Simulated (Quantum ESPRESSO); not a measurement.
Crystal: HfPbO3.

```
Pb Hf O
1.0
     4.15548    0.00000    0.00000
     0.00000    4.15548    0.00000
     0.00000    0.00000    4.15548
Pb Hf O
1 1 3
Cartesian
  0.0000 0.0000 0.0000
  2.0777 2.0777 2.0777
  2.0777 2.0777 0.0000
  2.0777 0.0000 2.0777
  0.0000 2.0777 2.0777
```

The cell comes from a database or a generator and needn't be the stable form of this composition.

Base run:

- Program: Quantum ESPRESSO 7.5
- Functional: PBEsol
- Potentials or basis: GBRV 1.5 PBEsol
- Cutoff: 612 eV
- Density cutoff: 4898 eV
- k mesh: 7 × 7 × 7
- Occupations: fermi-dirac, width 0.05 eV
- Spin: no spin polarisation
- Hubbard terms: Hf d U = 4 eV

Its results: band gap on the k mesh 2.56 eV, indirect (least direct gap 2.72 eV); pressure -2.5 GPa.

The run is repeated on the same cell with these changes: hubbard terms from Hf d U = 4 eV to none. What comes out?

Band gap on the k mesh 2.62 eV, indirect (least direct gap 2.76 eV); pressure -5.3 GPa.

Caveats: spin-orbit coupling is left out, which as a rule narrows the gap of such compounds by several tenths of an eV; an odd mesh through Γ misses points on the zone boundary, where band edges often lie.

Wall times with 5 atoms in the input: PBEsol single point, 28 s; PBEsol+U single point, 40 s. They ran on 2 MPI ranks of AMD EPYC 7R43 (Zen 3). Launch command: `OMP_NUM_THREADS=1 mpirun -n 2 pw.x -nk 2 -in pw.in > pw.out`. This isn't a like-for-like benchmark. The hosts were shared with other jobs, which can slow a run.
